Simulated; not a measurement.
# TiSe2 (P-3m1): further runs

The runs below take TiSe2 through phonons, elastic constants, with PBE, PBEsol.

The COD entry that gives the cell may itself be a prediction, so a difference from it is no test against experiment.

All numbers are computed with an electronic-structure code; they aren't measurements. Logs are shortened: lines on timing, memory, paths and dates and some standing lists are left out, and cuts for length are marked.

## (1) The crystal as given

The structure is trigonal, space group P-3m1 (No. 164). The conventional cell has a = 3.536 Å, b = 3.536 Å, c = 6.004 Å, α = 90.00°, β = 90.00°, γ = 120.00°. Se (site symmetry 3m) has 3 Ti at 2.55 Å as nearest neighbours. Around Ti (site symmetry -3m) lie 6 Se at 2.55 Å.

## (2) Phonons, PBE

input.yaml

```yaml
crystal:
  lattice:
    - [3.536, 0.0, 0.0]
    - [-1.768, 3.0622658278, 0.0]
    - [0.0, 0.0, 6.004]
  atoms:
    - { symbol: Se, position: [0.6666666667, 0.3333333333, 0.7448] }
    - { symbol: Se, position: [0.3333333333, 0.6666666667, 0.2552] }
    - { symbol: Ti, position: [0.0, 0.0, 0.0] }
hamiltonian:
  xc: pbe
  pseudopotentials: { kind: paw }
kpoints:
  mp_grid: { grid: [7, 7, 4] }
scf:
  occupations: { method: fermi_dirac, width: 0.05 }
phonons:
  method: dfpt
```

Potentials or basis: built-in PAW.

The run is started by

```sh
$ dft run input.yaml --threads 2 --pin off --max-ram 5632MiB --backend cpu --events-out ev --progress --plain --runs-dir out
```

What it wrote:

```text
Warning: RAYON_NUM_THREADS=2 ignored (pool sized by the plan → 2); use --threads N
Engine: dft, x86_64-unknown-linux-gnu
Pseudopotentials: kind: paw
Pseudopotential: Se, paw, valence charge 16, recommended cutoff 420 eV (normal), Se.paw
Pseudopotential: Ti, paw, valence charge 12, recommended cutoff 420 eV (normal), Ti.paw
Functional definition: PBE
  parameter kappa = 0.804
  parameter beta = 0.06672455060314922
  exchange = pbe_x(kappa = kappa, mu = beta*pi^2/3)
  correlation = pbe_c(beta = beta)
Crystal: 3 atoms, lattice volume = 65.012 Å³
Basis set: ecut = 420 eV, 1287 PW (Γ), exchange–correlation on 48×48×90 points (8 copies of the dense FFT grid, shifted against one another)
Bands: 27, of which v1, the nominal top of the filled ones, is band 22 counted from 1 (21 counted from 0)
Symmetry: 12 space group operations
k-points: 60 of 196 (irreducible under 2 space group operations, time reversal used)
Non-local potential: Se, projectors of the file, l = 0: 2, l = 1: 2, l = 2: 3, l = 3: 1
Non-local potential: Ti, projectors of the file, l = 0: 3, l = 1: 2, l = 2: 3, l = 3: 1
PAW form: soft (Blöchl's): semilocal exchange-correlation on the pseudo side does not see the compensation charge
PAW one-centre angular grid: Se, 590 points (default); XC on 64 Gauss nodes
PAW one-centre angular grid: Ti, 590 points (default); XC on 64 Gauss nodes
Initial density: superposition of atomic densities (neutral atoms: chi_scale 0, normalization atom), corrected by the library's trained network
Initial wavefunctions: pseudopotential atomic-orbital guess
Functional: x = pbe(κ = 0.804, μ = 0.2195149727645171), c = pbe(β = 0.06672455060314922)
SCF iter   1: F=—  HF=-13441.171931 eV  |F-HF|=—  |Δ(HF+E_count)|=         —  Δρ=2.08e-3  dr2=5.69e-3  ethr=1.77e-3  ⟨swp⟩=5.8  Hψ=6070  notcnv=0
preconditioner: auto → LDOS  [metal: Δε(μ)=0.119 eV  Ē_g=7.180 eV  σ=0.050 eV  W_gap=0.49  n_scr=22 (ndim 8)  ℏωp=18.4 eV  f_vac=0.032  D(μ)=1.08/eV (n_scr^D=2)  β→1.0]
SCF iter   2: F=—  HF=-13441.173348 eV  |F-HF|=—  |Δ(HF+E_count)|=   1.42e-3  Δρ=2.55e-3  dr2=9.71e-3  ethr=1.29e-5  ⟨swp⟩=2.0  Hψ=2737  notcnv=0
SCF iter   3: F=—  HF=-13441.172416 eV  |F-HF|=—  |Δ(HF+E_count)|=   9.33e-4  Δρ=4.34e-4  dr2=2.06e-4  ethr=1.29e-5  ⟨swp⟩=2.0  Hψ=2066  notcnv=0
SCF iter   4: F=—  HF=-13441.172393 eV  |F-HF|=—  |Δ(HF+E_count)|=   2.22e-5  Δρ=3.61e-5  dr2=7.15e-7  ethr=4.69e-7  ⟨swp⟩=1.5  Hψ=1804  notcnv=0
SCF iter   5: F=—  HF=-13441.172394 eV  |F-HF|=—  |Δ(HF+E_count)|=   6.62e-7  Δρ=1.82e-5  dr2=3.29e-7  ethr=1.62e-9  ⟨swp⟩=2.0  Hψ=2964  notcnv=0
SCF iter   6: F=—  HF=-13441.172394 eV  |F-HF|=—  |Δ(HF+E_count)|=   9.76e-8  Δρ=4.92e-6  dr2=1.83e-8  ethr=7.48e-10  ⟨swp⟩=2.3  Hψ=2338  notcnv=0
SCF iter   7: F=—  HF=-13441.172394 eV  |F-HF|=—  |Δ(HF+E_count)|=   2.82e-9  Δρ=1.32e-6  dr2=1.29e-9  ethr=4.17e-11  ⟨swp⟩=2.0  Hψ=2877  notcnv=0
SCF iter   8: F=—  HF=-13441.172394 eV  |F-HF|=—  |Δ(HF+E_count)|=  2.55e-11  Δρ=2.64e-7  dr2=2.77e-11  ethr=2.93e-12  ⟨swp⟩=2.0  Hψ=2129  notcnv=0
SCF iter   9: F=-13441.172394 eV  HF=-13441.172394 eV  |F-HF|=1.82e-12  |Δ(HF+E_count)|=  3.27e-11  Δρ=4.33e-8  dr2=1.27e-12  ethr=1.00e-12  ⟨swp⟩=5.2  Hψ=6936  notcnv=0
SCF 1 converged in 9 iterations: F = -13441.172394 eV  dr2 = 1.27e-12
DFPT response loops at Γ: preconditioner auto → Kerker (q_TF=auto, 2.556 Å⁻¹) (partly filled bands, converged f_vac=0.033); β = 1.00, the filter's whole step (`scf.mixing.beta` (0.50) is not read by the response loops under this deck's `scf.mixing.preconditioner`; to damp them name `kerker` or `kerker_dos`, under which they read `scf.mixing.beta`, and type it under 1.00, their step now; both keys bind the ground state too); Broyden in place of MSR1
SCF converged after 9 iterations
Free energy (F): -13441.172394 eV
Harris-Foulkes:  -13441.172394 eV  (|F-HF|=1.82e-12)
Internal energy: -13441.163368 eV  (E = F + TS)
E sigma→0 (E₀):  -13441.167881 eV
Entropy (-TS):   -0.009026 eV (-3.009 meV/atom)
Fermi energy:    9.675881 eV
--- Per-component energies (eV) ---
  E_band       = -922.455841
  E_kinetic    = 509.518719
  E_local      = -5777.826364  (includes V_loc(G=0)·N_el)
  E_nonlocal   = -1185.004130
  E_hartree    = 2790.798384
  E_xc         = -307.004175
  E_vxc        = -319.791858  (∫ρ·V_xc dr)
  E_paw        = -4868.997906  (= ΣΔE_a)
  E_vpaw       = 269.052069  (= ΣTr[D̂ρ^β])
  E_aug_tail   = -0.001079  (compensation charges beyond the density's cutoff)
  E_ewald      = -4602.646816
  E_smearing   = -0.009026  (= −TS)
  E_closure    = 0.000000  (closes the sum)
  Σ components = -13441.172394   (vs F -13441.172394, Δ=0.00e0)
--- Band table (eV; the first three rows and the last of 60) ---
  k-point 0: bands = ["-47.9164", "-37.6462", "-37.6462", "-37.6460", "-37.6460", "-37.6366", "-37.6366", "-37.6359", "-37.6359", "-37.6307", "-37.6302", "-24.1474", "-24.1356", "-24.1356", "-4.3056", "-2.8760", "4.3101", "7.3461", "7.3461", "9.8379", "10.1263", "10.1263", "10.1269", "10.1269", "10.3166", "12.9783", "12.9783"]
  k-point 1: bands = ["-47.9164", "-37.6464", "-37.6464", "-37.6459", "-37.6459", "-37.6365", "-37.6365", "-37.6360", "-37.6360", "-37.6306", "-37.6303", "-24.1474", "-24.1356", "-24.1356", "-4.1612", "-3.1118", "4.8765", "7.3733", "7.3733", "8.4861", "10.0112", "10.0112", "10.1223", "10.1223", "10.7706", "13.1412", "13.1412"]
  k-point 2: bands = ["-47.9164", "-37.6465", "-37.6465", "-37.6458", "-37.6458", "-37.6363", "-37.6363", "-37.6361", "-37.6361", "-37.6305", "-37.6304", "-24.1475", "-24.1356", "-24.1356", "-3.9106", "-3.4483", "5.8972", "7.0829", "7.4017", "7.4017", "9.9068", "9.9068", "10.1130", "10.1130", "10.8883", "13.3020", "13.3020"]
  k-point 59: bands = ["-47.9102", "-37.6461", "-37.6454", "-37.6452", "-37.6448", "-37.6369", "-37.6365", "-37.6362", "-37.6359", "-37.6298", "-37.6296", "-24.2065", "-24.1607", "-24.1295", "-2.9882", "-2.6850", "5.2606", "5.6366", "6.8419", "7.1501", "7.4658", "7.8891", "10.4429", "10.8903", "11.2708", "12.4715", "13.3508"]
--- Phonons (Γ-DFPT): 4 representative perturbations + reference, on 60 of 196 k-points (Σ response iterations 13) ---
  k mesh reduced under 2 symmetry operations, with k and −k counted as one. Each operation leaves every solved perturbation unchanged. A smaller set is not used because it would not reduce the number of displacements times k-points to solve
  ASR residual: 8.206e-4 → 0.000e0 eV/Å²; symmetrization residual: 1.802e-5 eV/Å²
  ASR residual per site (eV/Å²): 4.68e-5 4.68e-5 8.21e-4
  Γ frequencies (cm⁻¹): 0.00 0.00 0.00 137.89 137.89 182.43 182.43 199.88 298.35
  non-analytic LO–TO correction: not included (Born effective charges unavailable; polar crystals: no LO–TO splitting at Γ)
```

Wall time 45 s (2 threads of Intel Xeon at 2.50GHz (Skylake/Cascade Lake), shared host); peak memory 0.69 GiB.

What came out:

```
Free energy                   : -13441.1724 eV
Band gap on the k mesh        : none (metal or under the smearing width)
Highest phonon frequency at Γ : 298 cm⁻¹
```

Phonon frequencies in cm⁻¹ (negative: imaginary):
```tsv
q point	frequencies
(0.000, 0.000, 0.000)	0 0 0 138 138 182 182 200 298
```

Caveat: this functional lacks dispersion, which binds the layers, so the pressure and a relaxed spacing across them are unreliable.

## (3) Elastic constants, PBE

input.yaml, as its differences from that of step 2:

```diff
@@ -16,3 +16,7 @@
   occupations: { method: fermi_dirac, width: 0.05 }
-phonons:
-  method: dfpt
+output:
+  forces: true
+  stress: true
+elastic:
+  mode: relaxed_ion
+  stencil: two_point
```

Potentials or basis: built-in PAW.

The run is started by

```sh
$ dft run input.yaml --threads 2 --pin off --max-ram 5632MiB --backend cpu --events-out ev --progress --plain --runs-dir out
```

Run time: 2.3 min. Hardware: 2 threads of Intel Xeon at 2.50GHz (Skylake/Cascade Lake), shared host; peak memory 0.46 GiB.

It converged, with:

- Free energy: -13441.1730 eV
- Pressure: 1.1 GPa
- Band gap on the k mesh: none (metal or under the smearing width)
- Voigt bulk modulus: 42 GPa

Stress tensor (GPa, compression positive):
```
0.66 0.00 0.00
0.00 0.66 0.00
0.00 0.00 1.90
```

Levels at points of the mesh, in eV from the Fermi level:
```csv
k point,band 18,band 19,band 20,band 21,band 22,band 23,band 24,band 25,band 26,band 27
"(0.00, 0.00, 0.00)",-2.30,-2.30,0.17,0.46,0.46,0.47,0.47,0.63,3.28,3.28
"(0.00, 0.00, -0.50)",-2.61,-2.24,-2.24,0.24,0.24,0.45,0.45,1.21,3.61,3.61
```

Elastic tensor in Voigt notation (GPa, in the Cartesian axes of the cell as first typed):
```
121  26  11  -4   0   0
 26 121  11   4   0   0
 12  12  40   0   0   0
 -4   4   0  13   0   0
  0   0   0   0  13  -4
  0   0   0   0  -4  47
```

Caveat: elastic constants of metals need much finer meshes, so these are rough; this functional lacks dispersion, which binds the layers, so the pressure and a relaxed spacing across them are unreliable.

## (4) Phonons, PBEsol

input.yaml, as its differences from that of step 3:

```diff
@@ -10,3 +10,3 @@
 hamiltonian:
-  xc: pbe
+  xc: pbesol
   pseudopotentials: { kind: paw }
@@ -16,7 +16,3 @@
   occupations: { method: fermi_dirac, width: 0.05 }
-output:
-  forces: true
-  stress: true
-elastic:
-  mode: relaxed_ion
-  stencil: two_point
+phonons:
+  method: dfpt
```

Potentials or basis: built-in PAW.

The run is started by

```sh
$ dft run input.yaml --threads 2 --pin off --max-ram 5632MiB --backend cpu --events-out ev --progress --plain --runs-dir out
```

What it wrote:

```text
Warning: RAYON_NUM_THREADS=2 ignored (pool sized by the plan → 2); use --threads N
[... 4 set-up lines as earlier in the session ...]
Functional definition: PBEsol
  exchange = pbesol_x
  correlation = pbesol_c
Crystal: 3 atoms, lattice volume = 65.012 Å³
Basis set: ecut = 420 eV, 1287 PW (Γ), exchange–correlation on 48×48×90 points (8 copies of the dense FFT grid, shifted against one another)
Bands: 27, of which v1, the nominal top of the filled ones, is band 22 counted from 1 (21 counted from 0)
[... 1 set-up line as earlier in the session ...]
k-points: 60 of 196 (irreducible under 2 space group operations, time reversal used)
[... 3 set-up lines as earlier in the session ...]
PAW frozen core: Se, regenerated for the run's functional, and the local potential with it (the file was generated under x = pbe(κ = 0.804, μ = 0.2195149727645171), c = pbe(β = 0.06672455060314922))
PAW frozen core: Ti, regenerated for the run's functional, and the local potential with it (the file was generated under x = pbe(κ = 0.804, μ = 0.2195149727645171), c = pbe(β = 0.06672455060314922))
[... 4 set-up lines as earlier in the session ...]
Functional: x = pbesol(κ = 0.804, μ = 0.12345679012345678), c = pbesol(β = 0.046)
SCF iter   1: F=—  HF=-13325.728701 eV  |F-HF|=—  |Δ(HF+E_count)|=         —  Δρ=4.35e-3  dr2=1.41e-2  ethr=1.77e-3  ⟨swp⟩=5.8  Hψ=6036  notcnv=0
preconditioner: auto → LDOS  [metal: Δε(μ)=0.101 eV  Ē_g=7.208 eV  σ=0.050 eV  W_gap=0.42  n_scr=22 (ndim 8)  ℏωp=18.4 eV  f_vac=0.032  D(μ)=1.11/eV (n_scr^D=2)  β→1.0]
SCF iter   2: F=—  HF=-13325.729098 eV  |F-HF|=—  |Δ(HF+E_count)|=   3.96e-4  Δρ=4.31e-3  dr2=1.83e-2  ethr=3.21e-5  ⟨swp⟩=2.0  Hψ=3720  notcnv=0
SCF iter   3: F=—  HF=-13325.726554 eV  |F-HF|=—  |Δ(HF+E_count)|=   2.54e-3  Δρ=1.03e-3  dr2=1.25e-3  ethr=3.21e-5  ⟨swp⟩=3.0  Hψ=3237  notcnv=0
SCF iter   4: F=—  HF=-13325.726423 eV  |F-HF|=—  |Δ(HF+E_count)|=   1.31e-4  Δρ=1.06e-4  dr2=1.44e-5  ethr=2.84e-6  ⟨swp⟩=1.1  Hψ=1642  notcnv=0
SCF iter   5: F=—  HF=-13325.726411 eV  |F-HF|=—  |Δ(HF+E_count)|=   1.15e-5  Δρ=2.41e-5  dr2=3.26e-7  ethr=3.28e-8  ⟨swp⟩=2.0  Hψ=2877  notcnv=0
SCF iter   6: F=—  HF=-13325.726410 eV  |F-HF|=—  |Δ(HF+E_count)|=   1.27e-6  Δρ=5.05e-6  dr2=1.38e-8  ethr=7.42e-10  ⟨swp⟩=2.0  Hψ=2943  notcnv=0
SCF iter   7: F=—  HF=-13325.726410 eV  |F-HF|=—  |Δ(HF+E_count)|=   7.31e-9  Δρ=2.15e-6  dr2=4.07e-9  ethr=3.13e-11  ⟨swp⟩=2.0  Hψ=2677  notcnv=0
SCF iter   8: F=—  HF=-13325.726410 eV  |F-HF|=—  |Δ(HF+E_count)|=  8.15e-10  Δρ=4.58e-7  dr2=1.43e-10  ethr=9.25e-12  ⟨swp⟩=2.5  Hψ=2591  notcnv=0
SCF iter   9: F=-13325.726410 eV  HF=-13325.726410 eV  |F-HF|=3.64e-12  |Δ(HF+E_count)|=  6.18e-11  Δρ=5.60e-8  dr2=3.04e-12  ethr=1.00e-12  ⟨swp⟩=4.3  Hψ=6746  notcnv=0
SCF 1 converged in 9 iterations: F = -13325.726410 eV  dr2 = 3.04e-12
DFPT response loops at Γ: preconditioner auto → Kerker (q_TF=auto, 2.556 Å⁻¹) (partly filled bands, converged f_vac=0.029); β = 1.00, the filter's whole step (`scf.mixing.beta` (0.50) is not read by the response loops under this deck's `scf.mixing.preconditioner`; to damp them name `kerker` or `kerker_dos`, under which they read `scf.mixing.beta`, and type it under 1.00, their step now; both keys bind the ground state too); Broyden in place of MSR1
SCF converged after 9 iterations
Free energy (F): -13325.726410 eV
Harris-Foulkes:  -13325.726410 eV  (|F-HF|=3.64e-12)
Internal energy: -13325.717255 eV  (E = F + TS)
E sigma→0 (E₀):  -13325.721832 eV
Entropy (-TS):   -0.009155 eV (-3.052 meV/atom)
Fermi energy:    9.539143 eV
--- Per-component energies (eV) ---
  E_band       = -927.622469
  E_kinetic    = 508.693945
  E_local      = -5783.456719  (includes V_loc(G=0)·N_el)
  E_nonlocal   = -1177.457229
  E_hartree    = 2788.141202
  E_xc         = -304.072748
  E_vxc        = -318.621246  (∫ρ·V_xc dr)
  E_paw        = -4757.074082  (= ΣΔE_a)
  E_vpaw       = 266.937507  (= ΣTr[D̂ρ^β])
  E_aug_tail   = -0.001092  (compensation charges beyond the density's cutoff)
  E_ewald      = -4602.646816
  E_core_change = 2.156285  (= ΣΔE_core)
  E_smearing   = -0.009155  (= −TS)
  E_closure    = -0.000000  (closes the sum)
  Σ components = -13325.726410   (vs F -13325.726410, Δ=0.00e0)
--- Band table (eV; the first three rows and the last of 60) ---
  k-point 0: bands = ["-47.7895", "-37.8170", "-37.8170", "-37.8168", "-37.8168", "-37.8084", "-37.8084", "-37.8077", "-37.8077", "-37.8033", "-37.8028", "-24.1253", "-24.1121", "-24.1121", "-4.4425", "-3.0021", "4.1469", "7.2314", "7.2314", "9.7280", "9.9945", "9.9945", "10.0185", "10.0185", "10.1676", "12.8796", "12.8796"]
  k-point 1: bands = ["-47.7895", "-37.8172", "-37.8172", "-37.8167", "-37.8167", "-37.8083", "-37.8083", "-37.8078", "-37.8078", "-37.8032", "-37.8029", "-24.1254", "-24.1121", "-24.1121", "-4.2969", "-3.2407", "4.7180", "7.2588", "7.2588", "8.3458", "9.9018", "9.9018", "9.9901", "9.9901", "10.6342", "13.0456", "13.0456"]
  k-point 2: bands = ["-47.7895", "-37.8173", "-37.8173", "-37.8166", "-37.8166", "-37.8082", "-37.8082", "-37.8079", "-37.8079", "-37.8030", "-37.8030", "-24.1254", "-24.1121", "-24.1121", "-4.0433", "-3.5818", "5.7521", "6.9234", "7.2875", "7.2875", "9.7970", "9.7970", "9.9798", "9.9798", "10.7497", "13.2096", "13.2096"]
  k-point 59: bands = ["-47.7831", "-37.8170", "-37.8162", "-37.8161", "-37.8156", "-37.8086", "-37.8082", "-37.8080", "-37.8076", "-37.8023", "-37.8021", "-24.1849", "-24.1378", "-24.1070", "-3.1163", "-2.8103", "5.1047", "5.4924", "6.7061", "7.0226", "7.3326", "7.7697", "10.3077", "10.7553", "11.1420", "12.3615", "13.2586"]
--- Phonons (Γ-DFPT): 4 representative perturbations + reference, on 60 of 196 k-points (Σ response iterations 13) ---
  k mesh reduced under 2 symmetry operations, with k and −k counted as one. Each operation leaves every solved perturbation unchanged. A smaller set is not used because it would not reduce the number of displacements times k-points to solve
  ASR residual: 7.800e-4 → 0.000e0 eV/Å²; symmetrization residual: 2.071e-5 eV/Å²
  ASR residual per site (eV/Å²): 5.69e-5 5.69e-5 7.80e-4
  Γ frequencies (cm⁻¹): 0.00 0.00 0.00 135.23 135.23 180.42 180.42 194.58 295.66
  non-analytic LO–TO correction: not included (Born effective charges unavailable; polar crystals: no LO–TO splitting at Γ)
```

It took 44 s on 2 threads of Intel Xeon at 2.50GHz (Skylake/Cascade Lake), shared host; peak memory 0.69 GiB.

What came out:

- Free energy: -13325.7264 eV
- Band gap on the k mesh: none (metal or under the smearing width)
- Highest phonon frequency at Γ: 296 cm⁻¹

Levels at points of the mesh, in eV from the Fermi level:
```
            k point  band 20  band 21  band 22  band 23  band 24  band 25
 (0.00, 0.00, 0.00)     0.19     0.46     0.46     0.48     0.48     0.63
(0.00, 0.00, -0.50)    -2.25     0.26     0.26     0.44     0.44     1.21
```

Phonon frequencies in cm⁻¹ (negative: imaginary):
```
              q point                    frequencies
(0.000, 0.000, 0.000)  0 0 0 135 135 180 180 195 296
```

Caveat: this functional lacks dispersion, which binds the layers, so the pressure and a relaxed spacing across them are unreliable; the PAW data sets come from PBE, with cores solved anew for the run's functional, which leaves a small shift of forces and pressure.

## (5) Summary

```csv
task,level,atoms under strain,gap on the mesh (eV)
phonons,PBE,-,none
elastic constants,PBE,relaxed,none
phonons,PBEsol,-,none
```

Alike in all rows: potentials or basis built-in PAW; no spin polarisation; cell as given; k mesh 7 × 7 × 4; cutoff (eV) 420; smearing fermi-dirac 0.05 eV.

Every run on the cell as given and a fine mesh finds a metal.

Caveats: this functional lacks dispersion, which binds the layers, so the pressure and a relaxed spacing across them are unreliable; elastic constants of metals need much finer meshes, so these are rough (some runs); the PAW data sets come from PBE, with cores solved anew for the run's functional, which leaves a small shift of forces and pressure (some runs).

Total energies depend on the potentials used, so only differences within one code and one set of settings carry meaning.
